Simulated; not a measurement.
**HBr: the band gap up the ladder of functionals**

An exercise on one series of results from a longer session: the logs are not shown, and one member is left open.

Program: an electronic-structure code. PAW datasets, plane waves. Calculated at 0 K for a non-magnetic cell.

## The cell

The cell was relaxed beforehand with r2SCAN+rVV10.

The symmetry is Pnma (No. 62, orthorhombic); conventional cell a = 5.347 Å, b = 6.120 Å, c = 5.261 Å, 21.52 Å³ an atom. H has 1 Br at 1.45 Å; Br has 1 H at 1.45 Å.

As a file:

Space group Pnma (No. 62). a = 5.347 Å, b = 6.120 Å, c = 5.261 Å, α = 90.00°, β = 90.00°, γ = 90.00°
```json
{"atom": "H", "site": "4c", "symmetry": ".m.", "x": "0.4437", "y": "0.7500", "z": "0.1898"}
{"atom": "Br", "site": "4c", "symmetry": ".m.", "x": "0.7529", "y": "0.7500", "z": "0.5064"}
```

The first run:

File input.yaml:

```yaml
crystal:
  lattice:
    - [5.2614120575, 0.0, 0.0]
    - [0.0, 5.3468134428, 0.0]
    - [0.0, 0.0, 6.1200123629]
  atoms:
    - { symbol: H, position: [0.4398395127, 0.4437497535, 0.7499894972] }
    - { symbol: H, position: [0.9398395127, 0.0562502465, 0.2500105028] }
    - { symbol: H, position: [0.0601604873, 0.5562502465, 0.2499894972] }
    - { symbol: H, position: [0.5601604873, 0.9437497535, 0.7500105028] }
    - { symbol: Br, position: [0.7563539723, 0.7528568532, 0.7500066209] }
    - { symbol: Br, position: [0.2436460277, 0.2528568532, 0.7499933791] }
    - { symbol: Br, position: [0.2563539723, 0.7471431468, 0.2499933791] }
    - { symbol: Br, position: [0.7436460277, 0.2471431468, 0.2500066209] }
kpoints:
  mp_grid: { grid: [6, 6, 4] }
  band_path:
    path:
      - [[0.0, 0.0, 0.0], [0.0, 0.5, 0.0], [0.0, 0.5, 0.5], [0.0, 0.0, 0.5], [0.0, 0.0, 0.0], [0.5, 0.0, 0.0], [0.5, 0.5, 0.0], [0.5, 0.5, 0.5], [0.5, 0.0, 0.5], [0.5, 0.0, 0.0]]
      - [[0.0, 0.5, 0.0], [0.5, 0.5, 0.0]]
      - [[0.0, 0.0, 0.5], [0.5, 0.0, 0.5]]
      - [[0.0, 0.5, 0.5], [0.5, 0.5, 0.5]]
    npoints: 10
hamiltonian:
  xc: pbe
scf:
  occupations: { method: fermi_dirac, width: 0.02 }
  n_extra_bands: 6
output:
  forces: true
  stress: true
  eigenvalues: true
  write_density: true
  write_potential: true
  elf: true
  volumetric_format: npy
```

Run with:

```bash
$ dft run input.yaml --threads 4 --pin off --max-ram 5529MiB --backend cpu --events-out ev --progress --plain --runs-dir out
```

Steps of the session up to this table: Band structure with PBE; r2SCAN at the same geometry; HSE06 at the same geometry; PBE+SOC at the same geometry; PBE0 at the same geometry.

One of the session's tables, all rows but one given; the rest of the session is left out.

| level | gap (eV) |
| --- | --- |
| PBE | ? |
| r2SCAN | 5.24 |
| HSE06 | 5.93 |
| PBE+SOC | 4.54 |
| PBE0 | 6.65 |

Estimate the missing values for PBE.

As computed: gap (eV): 4.62. In the column «gap (eV)» it lies between PBE+SOC (4.54) and r2SCAN (5.24).

Meshes: PBE 6×6×4, r2SCAN 6×6×4, HSE06 4×4×2, PBE+SOC 6×6×4, PBE0 4×4×2

What this shows: PBE+SOC gives the least gap, 4.54 eV, and PBE0 the largest, 6.65 eV. PBE reaches 78 % of the HSE06 value, and r2SCAN 88 %. PBE0 lies 0.72 eV above HSE06, which differs from it by screening the long-range exchange.

Caveats from the session: Warnings in the runs' records: stress scf threshold loose, stress exchange threshold loose.

Cost: 5 timed runs behind this (inputs of 8 atoms) took 11 to 62 s of wall time each (median 40 s), on 4 threads of Arm Neoverse V2. Of these: r2SCAN single point, 11 s; PBE band structure, 13 s; PBE0 single point, 60 s; HSE06 single point, 62 s. The times give a sense of scale, and aren't a controlled comparison. The hosts were shared, so the times are rough. The program was a development build.
